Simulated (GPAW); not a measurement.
# CsI (Pm-3m) in GPAW: notebook

One crystal, CsI, is run at these levels: rSCAN+D4, r2SCAN, PBE+D3(BJ), PBE+D3; tasks: equation of state.

Everything below comes from runs of GPAW 26.7.0. Logs are shortened: lines on timing, memory, paths and dates and some standing lists are left out, and cuts for length are marked. The log counts tension as positive stress, the text compression.

### 1 The structure

The structure is cubic, space group Pm-3m (No. 221). The conventional cell has a = 4.567 Å, b = 4.567 Å, c = 4.567 Å, α = 90.00°, β = 90.00°, γ = 90.00°. Cs (site symmetry m-3m) has 8 I at 3.95 Å as nearest neighbours. I (site symmetry m-3m) has 8 Cs at 3.95 Å as nearest neighbours.

### 2 Equation of state, rSCAN+D4

run.py reads:

```python
from ase.calculators.mixing import SumCalculator
from ase.eos import EquationOfState
from ase.io import Trajectory, read
from ase.units import GPa
from dftd4.ase import DFTD4
from gpaw import GPAW, PW

atoms = read('CsI.xyz')

traj = Trajectory('eos.traj', 'w')
volumes, energies = [], []
for x in [0.94, 0.96, 0.98, 1.0, 1.02, 1.04, 1.06]:
    a = atoms.copy()
    a.set_cell(atoms.cell * x**(1 / 3), scale_atoms=True)
    calc = GPAW(mode=PW(600),
                xc='MGGA_X_RSCAN+MGGA_C_RSCAN',
                kpts={'size': (6, 6, 6), 'gamma': True},
                occupations={'name': 'fermi-dirac', 'width': 0.05},
                nbands=16,
                convergence={'density': 1e-05, 'energy': 1e-05},
                maxiter=150,
                txt=f'eos-{x:.2f}.txt')
    a.calc = SumCalculator([calc, DFTD4(method='rscan')])
    energies.append(a.get_potential_energy())
    volumes.append(a.get_volume())
    p = -a.get_stress()[:3].mean() / GPa
    calc.write(f'eos-{x:.2f}.gpw')
    traj.write(a)
    print(f'{x:.2f} {volumes[-1]:10.4f} A^3 {energies[-1]:14.6f} eV {p:9.3f} GPa', flush=True)

v0, e0, B = EquationOfState(volumes, energies, eos='birchmurnaghan').fit()
print(f'V0 = {v0:.4f} A^3, E0 = {e0:.6f} eV, B0 = {B / GPa:.2f} GPa')
```

CsI.xyz reads:

```xyz
2
Lattice="4.5667000000 0.0000000000 0.0000000000 0.0000000000 4.5667000000 0.0000000000 0.0000000000 0.0000000000 4.5667000000" Properties=species:S:1:pos:R:3 pbc="T T T"
Cs     0.0000000000      0.0000000000      0.0000000000
I      2.2833500000      2.2833500000      2.2833500000
```

Potentials or basis: GPAW PAW data sets (gpaw-data 1.2.1), pw.

Run with:

```bash
$ OMP_NUM_THREADS=1 python run.py
```

Output:

```text
__  _  _
 | _ |_)|_||  |
 |__||  | ||/\| - 26.7.0

Input parameters:
  mode=PW(ecut=600.0),
  convergence={'density': 1e-05, 'energy': 1e-05},
  kpts=MonkhorstPack(size=(6, 6, 6), gamma=True),
  maxiter=150,
  nbands=16,
  occupations=Occupations(name='fermi-dirac', width=0.05),
  xc=XC(name='MGGA_X_RSCAN+MGGA_C_RSCAN')

Diagonalizing LCAO Hamiltonian
Converting LCAO to pw mode
    .----------.
   /|          |
  / |          |
 *  |          |
 |  |   I      |
 |  .----------.
 | /          /
 |/          /
 Cs---------*

Atoms  # Å, Bohr magnetons
|   | symbol |        x |        y |        z |    initial magnetic moments |
|---|--------|----------|----------|----------|-----------------------------|
| 0 |     Cs | 0.000000 | 0.000000 | 0.000000 | ( 0.0000,  0.0000,  0.0000) |
| 1 |      I | 2.236738 | 2.236738 | 2.236738 | ( 0.0000,  0.0000,  0.0000) |

Unit cell  # Å
| periodic |        x |        y |        z |  lengths |    angles |
|----------|----------|----------|----------|----------|-----------|
|      yes | 4.473476 | 0.000000 | 0.000000 | 4.473476 | 90.000000 |
|      yes | 0.000000 | 4.473476 | 0.000000 | 4.473476 | 90.000000 |
|      yes | 0.000000 | 0.000000 | 4.473476 | 4.473476 | 90.000000 |

Number of symmetries: 48
Symmetry operations  # r_c * U_cc + t_c -> r_c
|    | kind |            matrix            |
|----|------|------------------------------|
|  0 |  E   |  1, 0, 0,  0, 1, 0,  0, 0, 1 |
|  1 |  σ   |  1, 0, 0,  0, 1, 0,  0, 0,-1 |
|  2 |  σ   |  1, 0, 0,  0, 0, 1,  0, 1, 0 |
|  3 |  C4  |  1, 0, 0,  0, 0, 1,  0,-1, 0 |
|  4 |  C4  |  1, 0, 0,  0, 0,-1,  0, 1, 0 |
|  5 |  σ   |  1, 0, 0,  0, 0,-1,  0,-1, 0 |
|  6 |  σ   |  1, 0, 0,  0,-1, 0,  0, 0, 1 |
|  7 |  C2  |  1, 0, 0,  0,-1, 0,  0, 0,-1 |
|  8 |  σ   |  0, 1, 0,  1, 0, 0,  0, 0, 1 |
|  9 |  C2  |  0, 1, 0,  1, 0, 0,  0, 0,-1 |
| 10 |  C3  |  0, 1, 0,  0, 0, 1,  1, 0, 0 |
| 11 |  S6  |  0, 1, 0,  0, 0, 1, -1, 0, 0 |
| 12 |  S6  |  0, 1, 0,  0, 0,-1,  1, 0, 0 |
| 13 |  C3  |  0, 1, 0,  0, 0,-1, -1, 0, 0 |
| 14 |  C4  |  0, 1, 0, -1, 0, 0,  0, 0, 1 |
| 15 |  S4  |  0, 1, 0, -1, 0, 0,  0, 0,-1 |
| 16 |  C3  |  0, 0, 1,  1, 0, 0,  0, 1, 0 |
| 17 |  S6  |  0, 0, 1,  1, 0, 0,  0,-1, 0 |
| 18 |  σ   |  0, 0, 1,  0, 1, 0,  1, 0, 0 |
| 19 |  C4  |  0, 0, 1,  0, 1, 0, -1, 0, 0 |
| 20 |  C2  |  0, 0, 1,  0,-1, 0,  1, 0, 0 |
| 21 |  S4  |  0, 0, 1,  0,-1, 0, -1, 0, 0 |
| 22 |  S6  |  0, 0, 1, -1, 0, 0,  0, 1, 0 |
| 23 |  C3  |  0, 0, 1, -1, 0, 0,  0,-1, 0 |
| 24 |  S6  |  0, 0,-1,  1, 0, 0,  0, 1, 0 |
| 25 |  C3  |  0, 0,-1,  1, 0, 0,  0,-1, 0 |
| 26 |  C4  |  0, 0,-1,  0, 1, 0,  1, 0, 0 |
| 27 |  σ   |  0, 0,-1,  0, 1, 0, -1, 0, 0 |
| 28 |  S4  |  0, 0,-1,  0,-1, 0,  1, 0, 0 |
| 29 |  C2  |  0, 0,-1,  0,-1, 0, -1, 0, 0 |
| 30 |  C3  |  0, 0,-1, -1, 0, 0,  0, 1, 0 |
| 31 |  S6  |  0, 0,-1, -1, 0, 0,  0,-1, 0 |
| 32 |  C4  |  0,-1, 0,  1, 0, 0,  0, 0, 1 |
| 33 |  S4  |  0,-1, 0,  1, 0, 0,  0, 0,-1 |
| 34 |  S6  |  0,-1, 0,  0, 0, 1,  1, 0, 0 |
| 35 |  C3  |  0,-1, 0,  0, 0, 1, -1, 0, 0 |
| 36 |  C3  |  0,-1, 0,  0, 0,-1,  1, 0, 0 |
| 37 |  S6  |  0,-1, 0,  0, 0,-1, -1, 0, 0 |
| 38 |  σ   |  0,-1, 0, -1, 0, 0,  0, 0, 1 |
| 39 |  C2  |  0,-1, 0, -1, 0, 0,  0, 0,-1 |
| 40 |  σ   | -1, 0, 0,  0, 1, 0,  0, 0, 1 |
| 41 |  C2  | -1, 0, 0,  0, 1, 0,  0, 0,-1 |
| 42 |  C2  | -1, 0, 0,  0, 0, 1,  0, 1, 0 |
| 43 |  S4  | -1, 0, 0,  0, 0, 1,  0,-1, 0 |
| 44 |  S4  | -1, 0, 0,  0, 0,-1,  0, 1, 0 |
| 45 |  C2  | -1, 0, 0,  0, 0,-1,  0,-1, 0 |
| 46 |  C2  | -1, 0, 0,  0,-1, 0,  0, 0, 1 |
| 47 |  i   | -1, 0, 0,  0,-1, 0,  0, 0,-1 |

BZ-sampling:
  Number of BZ points: 216
  Number of IBZ points: 20

  Monkhorst-Pack size: [6, 6, 6]
  Monkhorst-Pack shift: [0.08333333333333333, 0.08333333333333333, 0.08333333333333333]

K-points  # in reciprocal-cell coordinates
|     |                                coordinates |     weight |
|-----|--------------------------------------------|------------|
|   0 | (  0.00000000,   0.00000000,   0.00000000) | 0.00462963 |
|   1 | (  0.16666667,   0.00000000,   0.00000000) | 0.02777778 |
|   2 | (  0.16666667,   0.16666667,   0.00000000) | 0.05555556 |
|   3 | (  0.16666667,   0.16666667,   0.16666667) | 0.03703704 |
|   4 | (  0.33333333,   0.00000000,   0.00000000) | 0.02777778 |
|   5 | (  0.33333333,   0.16666667,   0.00000000) | 0.11111111 |
|   6 | (  0.33333333,   0.16666667,   0.16666667) | 0.11111111 |
|   7 | (  0.33333333,   0.33333333,   0.00000000) | 0.05555556 |
|   8 | (  0.33333333,   0.33333333,   0.16666667) | 0.11111111 |
|   9 | (  0.33333333,   0.33333333,   0.33333333) | 0.03703704 |
| ... |                                            |            |
|  19 | (  0.50000000,   0.50000000,   0.50000000) | 0.00462963 |

Plane wave coefficients: 3016
Cutoff: 600.0 eV

Spin-components: 1 (collinear spins)
Bands:           16
Projectors:      10
Spin-degeneracy: 2
Datatype:        complex128

Parallelization:
  kpt:    1
  domain: 1
  band:   1

Density:
  Valence electrons: 16.0
  Components: 1
  Grid points: [27 27 27]
  Charge: 0.0  # |e|

Potential:
  Grid points: [27 27 27]

species:
  Cs:
    name:    Caesium
    Z:       55.0
    valence: 9
    core:    46
    charge:  0.0  # [|e|]
    compensation charges:
      type: gauss
      rc: 0.33  # [Å]
      lmax: 2
    cutoffs:
      filter: 2.06  # [Å]
      core: 2.51  # [Å]
    projectors
    | kind |    occ | energy [eV] | rcut [Å] |
    |------|--------|-------------|----------|
    |   5s |  2.000 |     -26.706 |    1.164 |
    |   6s |  1.000 |      -2.085 |    1.164 |
    |   5p |  6.000 |     -13.523 |    1.058 |
    |    p |        |      13.688 |    1.058 |
    |    d |        |       0.000 |    1.058 |

    Using partial waves for Cs as LCAO basis

  I:
    name:    Iodine
    Z:       53.0
    valence: 7
    core:    46
    charge:  0.0  # [|e|]
    compensation charges:
      type: gauss
      rc: 0.37  # [Å]
      lmax: 2
    cutoffs:
      filter: 2.06  # [Å]
      core: 2.90  # [Å]
    projectors
    | kind |    occ | energy [eV] | rcut [Å] |
    |------|--------|-------------|----------|
    |   5s |  2.000 |     -17.382 |    1.164 |
    |   5p |  5.000 |      -7.088 |    1.164 |
    |    s |        |       9.829 |    1.164 |
    |    p |        |      20.123 |    1.164 |
    |    d |        |       0.000 |    1.164 |

    Using partial waves for I as LCAO basis

Reference energy: -405340.872152  # eV

eigensolver:
  PPCG
  Converge bands: occupied
  niter=2

density mixing:
  MSR1-Mixer
  Pratt-step length: 0.05
  Maximum mixing coefficient: 0.75
  Old densities: 10
  SVD Regularization: 0.005
  Good broyden scale: 1.0
  Trust region scale: 1.0
  Backstep threshold: 4.0
  History deletion threshold: 6.0
  Fourier metric: weight=20.0, sigma=0.015

occupation numbers:
  Fermi-Dirac:
    width: 0.0500  # eV

poisson solver:
  ecut: 4800.0  # eV

xc functional:
  name: MGGA_X_RSCAN+MGGA_C_RSCAN with 2 nearest neighbor stencil

convergence criteria:
- Maximum integral of absolute [dens]ity change: 1e-05 electrons / valence electron
- Maximum [total energy] change in last 3 cyles: 1e-05 eV / valence electron
- Maximum integral of absolute [eigenst]ate change: 4e-08 eV^2 / valence electron
maximum number of iterations: 150

SCF iterations
|iter     | |      energy | eigst |  dens |
|---------|-|-------------|-------|-------|
|iter:   1| |  -83.924565 | -0.82 |       |
|iter:   2| |  -80.026102 | -1.76 | -1.29 |
|iter:   3| |  -79.881574 | -2.09 | -1.29 |
|iter:   4| |  -79.885862 | -2.81 | -1.43 |
|iter:   5| |  -79.833865 | -2.71 | -1.45 |
|iter:   6| |  -79.832104 | -4.06 | -2.15 |
|iter:   7| |  -79.831671 | -4.41 | -2.28 |
|iter:   8| |  -79.831673 | -5.89 | -3.14 |
|iter:   9| |  -79.831673c| -6.98 | -3.70 |
|iter:  10| |  -79.831673c| -7.46c| -4.06 |
|iter:  11| |  -79.831673c| -8.26c| -5.21c|

Converged in 11 steps
Energy contributions relative to reference atoms: (reference = -405340.872152)

Energy contributions:
  Kinetic:          -3.877920
  Coulomb:           5.039967
  Zero:             -0.589805
  External:          0.000000
  Xc:              -80.403915
  Entropy:          -0.000000
  Spinorbit:         0.000000
  ----------------------------
  Free energy:     -79.831673
  Extrapolated:    -79.831673

dipole moment: (-25.079399, -25.079399, -25.079399)  # |e|*Ang

Fermi level: 4.115
Eigenvalues  # (at kpt = [0.000, 0.000, 0.000])
| band index |      eig [eV] | occ [0-2] |
|------------|---------------|-----------|
|          0 |       -18.088 |     2.000 |
|          1 |        -8.282 |     2.000 |
|          2 |        -4.449 |     2.000 |
|          3 |        -4.449 |     2.000 |
|          4 |        -4.449 |     2.000 |
|          5 |         2.689 |     2.000 |
[... 8 lines left out ...]
|         14 |        13.757 |     0.000 |
|         15 |        13.757 |     0.000 |

Gap: 4.466 eV
Transition (v -> c):
  (s=0, k=16, n=7, [0.50, 0.50, 0.00]) -> (s=0, k=0, n=8, [0.00, 0.00, 0.00])
Direct/indirect transitions are different
Direct gap: 4.541 eV
Transition at: (s=0, k=0, n=7, [0.00, 0.00, 0.00])

Stress tensor  # eV/Ang^3
|         x |         y |         z |
|-----------|-----------|-----------|
| -0.008688 | -0.000000 |  0.000000 |
| -0.000000 | -0.008688 |  0.000000 |
|  0.000000 |  0.000000 | -0.008688 |

# Writing to eos-0.94.gpw (mode='')
```

Run time: 12 min. Hardware: 1 thread of AMD EPYC, shared host; peak memory 0.87 GiB.

What came out:

```
Equilibrium volume : 47.95 Å³/atom (rough: see the caveat)
Bulk modulus       : 12.8 GPa (rough)
```

Energy against volume, from the lowest point:
```csv
volume (Å³/atom),energy (meV/atom)
44.762,9.68
45.714,4.51
46.666,1.35
47.619,0.00
48.571,0.23
49.523,1.85
50.476,4.70
```

Caveat: the PAW data sets were made with another functional, which shifts forces and pressure a little. The run has no spin-orbit coupling, so splittings on Cs, I are missing.

(Part 1 of 2 ends here.)
